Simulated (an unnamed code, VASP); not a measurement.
# SiC35 (a cell with a defect) (Graphite 2H) in VASP and in the unnamed code

```xyz
36
Lattice="7.4100 0.0000 0.0000 -3.7050 6.4172 0.0000 0.0000 0.0000 6.7900" Properties=species:S:1:pos:R:3 pbc="T T T"
Si    0.0000    0.0000   -0.9541
C    -1.2435    2.1677    0.0377
C    -2.4494    4.2565    0.0377
C     2.4990   -0.0070    0.0377
C     1.2435    2.1677    0.0377
C     0.0000    4.2782    0.1996
C     4.9110   -0.0070    0.0377
C     3.7050    2.1391    0.0522
C     2.4494    4.2565    0.0377
C     0.0000    0.0000    3.5492
C    -1.2379    2.1418    3.4452
C    -2.4692    4.2743    3.4452
C     2.4738    0.0012    3.4452
C     1.2379    2.1418    3.4452
C     0.0000    4.2782    3.4737
C     4.9362    0.0012    3.4452
C     3.7050    2.1391    3.4265
C     2.4692    4.2743    3.4452
C     0.0000    1.5729   -0.1995
C    -1.2336    3.5660    0.1875
C    -2.3428    5.6308   -0.1995
C     2.4732    1.4279    0.0178
C     1.2336    3.5660    0.1875
C     0.0000    5.7026    0.1875
C     4.9368    1.4279    0.0178
C     3.7050    3.5614    0.0178
C     2.3428    5.6308   -0.1995
C     1.2488    0.7210    3.4592
C     0.0000    2.8523    3.4634
C    -1.2348    4.9911    3.4634
C     3.7050    0.7148    3.4303
C     2.4716    2.8512    3.4303
C     1.2348    4.9911    3.4634
C     6.1612    0.7210    3.4592
C     4.9384    2.8512    3.4303
C     3.7050    4.9752    3.4592
```

Alike in both runs: functional PBE; k mesh 3 × 3 × 3; occupations fermi-dirac, width 0.01 eV; no spin polarisation.

The unnamed code relaxed the structure, and its values are those at the end. VASP's run is a single point on that final structure, the one shown.

|  | VASP | unnamed code |
| --- | --- | --- |
| version | VASP 6.6.1 | unnamed code |
| potentials or method | VASP PAW PBE potentials, release 64 (Si, C) | plane-wave PAW, scalar-relativistic |
| plane-wave cutoff (eV) | 520 | 420 |
| valence electrons in the cell | 144 | 144 |

The unnamed code gave:

- gap on the k mesh at the Fermi level (eV): 0.57
- pressure (GPa): 6.2
- rms of the force components (eV/Å): 0.005

Estimate VASP's values.

gap on the k mesh at the Fermi level (eV): 0.58; pressure (GPa): 6.6; rms of the force components (eV/Å): 0.010.

The unnamed code warned: «stress_scf_threshold_loose».

PBE gaps usually lie below the measured ones, often by a third to a half.

Run times:

- unnamed code: 254 s of wall time on 1 thread of an Arm Neoverse V2, started by `dft run input.yaml --threads 1 --pin off --max-ram 2560MiB --backend cpu --events-out ev --progress --plain --runs-dir out`.

Each run was timed once on a host shared with other jobs, which can slow it. The unnamed code's time covers its whole relaxation, of 15 steps. The unnamed code was a development build. These times show the scale of the cost.
